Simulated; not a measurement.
Fe₂B (I4/mcm) at 2 levels of theory

One geometry, relaxed with PBE; plane waves with PAW potentials, scalar-relativistic. Collinear spin, ending at 7.3 μB a primitive cell. Gaps are the least over mesh and band path; pressure is positive in compression.

Space group I4/mcm (No. 140). a = 5.049 Å, b = 5.049 Å, c = 4.231 Å, α = 90.00°, β = 90.00°, γ = 90.00°
```csv
atom,site,symmetry,x,y,z
Fe,8h,m.2m,0.1667,0.6667,0.0000
B,4a,422,0.0000,0.0000,0.2500
```

```
level  cutoff (eV)    k mesh  gap (eV)  pressure (GPa)  largest moment (μB)
  PBE          420  12×12×12         0             0.0                 1.87
```

**Question.** What comes out on the same cell with r2SCAN?

**Answer.**
```
 level  cutoff (eV)    k mesh  gap (eV)  pressure (GPa)  largest moment (μB)
r2SCAN          500  12×12×12         0             4.2                 2.41
```

The state reached may not be the lowest one.

It was relaxed from a cell as deposited in COD.

Cost: 3 of the runs behind this (inputs of 6 atoms) took 6.5 to 15 min of wall time each, on one thread of Intel Xeon at 2.5 GHz (Skylake/Cascade Lake). The hosts were shared, and the program was a development build.
